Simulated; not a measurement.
This script for cell relaxations under several functionals of GaN, space group P6_3mc with the program through its Python package holds a mistake.

The script, `lattice_gan.py`:
```python
# -*- coding: utf-8 -*-
"""Relaxed cell of GaN under several functionals."""

from dataclasses import dataclass

import dft as az
from ase import Atoms
import numpy as np


@dataclass(frozen=True)
class Options:
    cutoff: int = 25
    mesh: tuple[int, ...] = (12, 12, 4)
    filling: str = "fixed"
    scf_tol: float = 1e-10
    max_iterations: int = 50
    force_tol: float = 0.02


opts = Options()

def edges_and_angles(cell):
    cell = np.asarray(cell)
    a, b, c = np.linalg.norm(cell, axis=1)
    cosines = cell[1] @ cell[2] / (b * c), cell[0] @ cell[2] / (a * c), cell[0] @ cell[1] / (a * b)
    return (a, b, c, *np.degrees(np.arccos(cosines)))

atoms = Atoms(
    ["Ga", "Ga", "N", "N"],
    scaled_positions=[
        [1 / 3, 2 / 3, 0.0],
        [2 / 3, 1 / 3, 0.5],
        [1 / 3, 2 / 3, 0.375],
        [2 / 3, 1 / 3, 0.875],
    ],
    cell=[
        [3.18, 0.0, 0.0],
        [-1.59, 2.753961, 0.0],
        [0.0, 0.0, 5.166],
    ],
    pbc=True,
)
gan = az.Crystal.from_ase(atoms)

setup = (
    gan.calculation()
    .basis(opts.cutoff)
    .kpoints(*opts.mesh)
    .occupations(opts.filling)
    .scf(tolerance=opts.scf_tol, max_iterations=opts.max_iterations)
    .relax(cell=True, force_tolerance=opts.force_tol, max_steps=30)
)

levels = [("r2scan", "d4"), ("r2scan", "rvv10"), ("pbesol", "none")]
print("level            a       b       c    alpha   beta  gamma  V/atom  steps")
for name, dispersion in levels:
    seen = []
    run = setup.functional(name, dispersion=dispersion).session().plan()
    outcome = run.execute(on_event=lambda e: seen.append(e) if e["event"] == "relax_step" else None)
    cell = outcome.lattice.cell_ang
    label = name if dispersion == "none" else f"{name}+{dispersion}"
    print("{:13s} {:7.4f} {:7.4f} {:7.4f} {:6.2f} {:6.2f} {:6.2f}".format(label, *edges_and_angles(cell)), f"{abs(np.linalg.det(cell)) / len(outcome.lattice.sites):7.3f} {len(seen):5d}")
```

```console
$ python lattice_gan.py
level            a       b       c    alpha   beta  gamma  V/atom  steps
Traceback (most recent call last):
  File "lattice_gan.py", line 59, in <module>
    run = setup.functional(name, dispersion=dispersion).session().plan()
          ~~~~~~~~~~~~~~~~~~~~~~~~~~~~~~~~~~~~~~~~~~~~~~~~~~~~~^^
  ...
dft.RefusalError: inconsistent input (basis.ecutwfc, kpoints): the smallest per-k basis holds n_pw = 9 plane waves (k-point 54, counted from 0 among those solved) but the deck needs at least 19 band(s) per channel, and no run solves more bands than the smallest per-k basis has plane waves; raise basis.ecutwfc until the smallest per-k basis, which caps the automatic band count, holds at least 19 plane waves
```
(Library frames cut from the traceback.)

Why does it end like this?

The fault: a cutoff meant in rydberg is read as eV, so the basis is far too small. The change:

```diff
--- before
+++ after
@@ -12,3 +12,3 @@
 class Options:
-    cutoff: int = 25
+    cutoff: int = 470
     mesh: tuple[int, ...] = (12, 12, 4)
```

With that change:

`python lattice_gan.py` gives:
```text
level            a       b       c    alpha   beta  gamma  V/atom  steps
DeckWarning: basis.ecutwfc = 470 eV is below the records' recommended 500 eV, and the density's cutoff is lower with it unless basis.ecutrho_ratio is high enough to keep the records' density cutoff: compare with a run at a higher cutoff
r2scan+d4      3.1723  3.1723  5.1661  90.00  90.00 120.00  11.256     5
r2scan+rvv10   3.1762  3.1762  5.1738  90.00  90.00 120.00  11.301     5
pbesol         3.1825  3.1825  5.1849  90.00  90.00 120.00  11.370     5
```
(Warnings from the package without file and line.)

Notes:
- The cutoff lies under the one recommended for these potentials in some of the runs.
- Of the deposited cell: the entry's cell lengths or inner coordinates differ somewhat from later room-temperature determinations.
- The structure is a deposited one; some such entries were measured under pressure or heat, so a shift against it needn't be the functional's error alone.
- Wall time of the script: 2.8 min on 1 thread of Arm Neoverse V1, with other jobs on the host, peak memory 0.63 GiB.
